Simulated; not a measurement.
Point defect: Cr on a Sn site in SnS2

These are results of DFT PBE, scalar-relativistic, plane waves, PAW, not measurements. Settings: 420 eV cutoff, 2×2×2 k-mesh, shifted by half a step, Gaussian smearing of 0.01 eV, collinear spin.

Host crystal, relaxed:

```
Sn S
1.0
     3.70312    0.00000    0.00000
    -1.85156    3.20700    0.00000
     0.00000    0.00000    6.82768
Sn S
1 2
Direct
  0.00000 0.00000 0.00000
  0.33333 0.66667 0.21645
  0.66667 0.33333 0.78355
```

Supercell of 48 atoms, rows in host cell vectors: -1 -3 1; 3 1 -1; 1 3 1. Atoms relax at the host's cell, keeping the symmetry that the supercell leaves at the site. The cell is small, so energies carry finite-size errors of tenths of an eV. The host's Kohn–Sham gap is 1.53 eV. Atoms are taken from and returned to the elements' standard states. Charged cells are corrected for image charges with the computed static dielectric tensor (mean 12.3) and aligned with the host's potential at far atoms (alignment terms reach 0.12 eV). No band-filling term is added, and the Fermi level counts from the host's valence band top.

Defect: Cr on a Sn site set at (0.000, 0.000, 0.000) of the host cell. Before relaxation its nearest neighbours are 6 S at 2.60 Å.

| charge | E_f at the valence band top (eV) | over the neutral state (eV) | moment (μB) | largest move (Å) | atoms near the site |
| --- | --- | --- | --- | --- | --- |
| +1 | 0.27 | 0.05 | 1.00 | 0.21 | 6 S at 2.39 Å |
| 0 | 0.22 | 0.00 | 2.00 | 0.18 | 6 S at 2.42 Å |
| -1 | 0.67 | 0.44 | 3.00 | 0.15 | 6 S at 2.45 Å |

Among the charges computed the stable one is 0 at the valence band top, changing to -1 at 0.44 eV. In charge +1 the extra carrier would gain by moving to a band edge of the host, so it isn't bound in the gap.

Run times: 7 of the runs behind this (inputs of 2 to 48 atoms) needed 6.6 s to 5.7 min of wall time each (median 45 s), on 1 to 10 threads of various Intel Xeon processors (where recorded). For example: PBE single point, 45 s on 4 threads; PBE relaxation (3 runs), 4.5 to 5.7 min each on 4 threads. Launch command of the longest: `dft run input.yaml --threads 4 --pin off --max-ram 10240MiB --backend cpu --events-out ev --progress --plain --runs-dir out`. This isn't a like-for-like benchmark. Some machines were shared, so the times are rough. The program was a development build.
